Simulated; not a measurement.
# MgF2: the band gap up the ladder of functionals

The task here is to estimate one member of a computed series from the others.

Code: an electronic-structure code. PAW datasets, plane waves. Spin-unpolarised throughout; all numbers are computed.

### The cell

The cell was relaxed beforehand with r2SCAN.

The symmetry is Imma (No. 74, orthorhombic); a = 3.859 Å, b = 6.336 Å, c = 8.850 Å in the conventional setting, 18.03 Å³ an atom. Near Mg stand 5 F at 1.87–2.01 Å; near F stand 3 Mg at 1.98–2.01 Å; near F stand 2 Mg at 1.87 Å.

As a file:

```
Mg F
1.0
    -1.92973    3.16778    4.42525
     1.92973   -3.16778    4.42525
     1.92973    3.16778   -4.42525
Mg F
2 4
Cartesian
  1.9297 1.5839 0.9853
  0.0000 1.5839 3.4400
  1.9297 1.5839 2.9903
  1.9297 0.0000 0.0000
  0.0000 1.5839 1.4349
  0.0000 0.0000 4.4252
```

Set-up of the first run:

Contents of input.yaml:

```yaml
crystal:
  lattice:
    - [-1.9297259334, 3.1677804085, 4.4252469838]
    - [1.9297259334, -3.1677804085, 4.4252469838]
    - [1.9297259334, 3.1677804085, -4.4252469838]
  atoms:
    - { symbol: Mg, position: [0.3613242628, 0.6113242628, 0.75] }
    - { symbol: Mg, position: [0.6386757372, 0.3886757372, 0.25] }
    - { symbol: F, position: [0.5878721532, 0.8378721532, 0.75] }
    - { symbol: F, position: [0.0, 0.5, 0.5] }
    - { symbol: F, position: [0.4121278468, 0.1621278468, 0.25] }
    - { symbol: F, position: [0.5, 0.5, 0.0] }
kpoints:
  mp_grid: { grid: [8, 8, 8] }
  band_path:
    path:
      - [[0.0, 0.0, 0.0], [0.5, 0.5, -0.5], [0.2975396791006, 0.7024603208994, -0.2975396791006]]
      - [[-0.2975396791006, 0.2975396791006, 0.2975396791006], [0.0, 0.0, 0.0], [0.3781076652423, -0.3781076652423, 0.3781076652423]]
      - [[0.6218923347577, 0.3781076652423, -0.3781076652423], [0.5, 0.5, -0.5]]
      - [[0.0, 0.0, 0.0], [-1.803979986901e-17, 0.5, 1.803979986901e-17], [0.25, 0.25, 0.25], [0.5, 1.72996965917e-17, -1.72996965917e-17], [0.0, 0.0, 0.0], [-3.049023319019e-17, 3.049023319019e-17, 0.5], [0.25, 0.25, 0.25]]
    npoints: 10
hamiltonian:
  xc: pbe
scf:
  occupations: { method: fermi_dirac, width: 0.02 }
  n_extra_bands: 5
output:
  forces: true
  stress: true
  eigenvalues: true
  write_density: true
  write_potential: true
  elf: true
  volumetric_format: npy
```

Launch:

```
$ dft run input.yaml --threads 4 --pin off --max-ram 6451MiB --backend cpu --events-out ev --progress --plain --runs-dir out
```

Steps of the session up to this table: Band structure with PBE; r2SCAN; HSE06 at the same geometry; Single point with PBE0.

One table of the session follows, with a row left open; its other results are not shown here.

```
 level  gap (eV)
   PBE         ?
r2SCAN      7.33
 HSE06      8.60
  PBE0      9.38
```

**Question.** Estimate the row for PBE.

**Answer.** gap (eV): 6.51. In the column «gap (eV)» it is the lowest.

Meshes: PBE 8×8×8, r2SCAN 8×8×8, HSE06 4×4×4, PBE0 4×4×4

PBE gives the least gap, 6.51 eV, and PBE0 the largest, 9.38 eV. PBE reaches 76 % of the HSE06 value, and r2SCAN 85 %. PBE0 lies 0.78 eV above HSE06, which differs from it by screening the long-range exchange.

Caveats from the session: Warnings in the runs' records: xc potential rough in thin density, stress exchange threshold loose, stress scf threshold loose.

Wall times with 6 atoms in the input: PBE band structure, 4.7 s; r2SCAN single point, 7.3 s; HSE06 single point, 64 s; PBE0 single point, 71 s. They ran on 4 threads of Intel Xeon Platinum 8488C (Sapphire Rapids). The times give a sense of scale, and aren't a controlled comparison. The hosts were shared with other jobs. The program was a development build.
